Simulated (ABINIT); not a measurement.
The system is CaS (Oldhamite).

```
Ca S
1.0
     0.00000    2.84300    2.84300
     2.84300    0.00000    2.84300
     2.84300    2.84300    0.00000
Ca S
1 1
Direct
  0.00000 0.00000 0.00000
  0.50000 0.50000 0.50000
```

Program: ABINIT 10.8.3 (patched build). Alike in all runs: task single point; potentials or basis SPMS NC PBE v1.0; no spin polarisation; cell as given; k mesh 6 × 6 × 6; cutoff (eV) 490; smearing fixed.

Question: Order these runs on this cell by their band gap on the k mesh, lowest first.
A. level HSE06; most SCF steps 60
B. level PBEsol
C. level PBE0; most SCF steps 60

Answer: B (2.22 eV), A (3.38 eV), C (4.08 eV).

Caveats: Libxc's HSE differs a little from that of other programs (some runs).

A k mesh can miss the band edges.

Runs at the PBE level aren't shown here.

Timing: 3 timed runs behind this (inputs of 2 atoms) took 1.5 s to 18 min of wall time each, on 8 MPI ranks of Arm Neoverse V1. The hosts were shared with other jobs, which can slow a run.
